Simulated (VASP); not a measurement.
Runs of VASP 6.6.1 on MgCd. All rows change the cell; the cell of one of them follows. The structure is cubic, space group Pm-3m (No. 221). The conventional cell has a = 3.299 Å, b = 3.299 Å, c = 3.299 Å, α = 90.00°, β = 90.00°, γ = 90.00°. Mg (site symmetry m-3m) has 8 Cd at 2.86 Å as nearest neighbours. Around Cd (site symmetry m-3m) lie 8 Mg at 2.86 Å. The cell comes from a database or a generator and needn't be the stable form of this composition.

```tsv
cell	gap on the mesh (eV)	pressure (GPa)
strain -0.050 along x and y, -0.050 along z, atoms carried along	none	5.9
strain +0.050 along x and y, +0.000 along z, atoms carried along	none	-6.2
strain -0.050 along x and y, +0.000 along z, atoms carried along	none	2.1
strain +0.050 along x and y, -0.050 along z, atoms carried along	none	(a)
```

Alike in all rows: task single point; level LDA; potentials or basis VASP PAW LDA potentials, release 64 (Mg, Cd); no spin polarisation; k mesh 14 × 14 × 14; cutoff (eV) 520; smearing gaussian 0.15 eV.

Question: Estimate the missing entries.

Answer: (a) -4.7.

A k mesh can miss the band edges, and the runs leave out spin-orbit coupling on Cd.

A gap of «none» marks a metal or a gap under the smearing width.

Time and hardware: 4 timed runs behind this (LDA single point; inputs of 2 atoms) took 27 to 70 s of wall time each, on one MPI rank of Intel Xeon Platinum 8559C (Emerald Rapids). Launch command: `mpirun -np 1 vasp_std > vasp.out`. The hosts were shared with other jobs, which can slow a run.
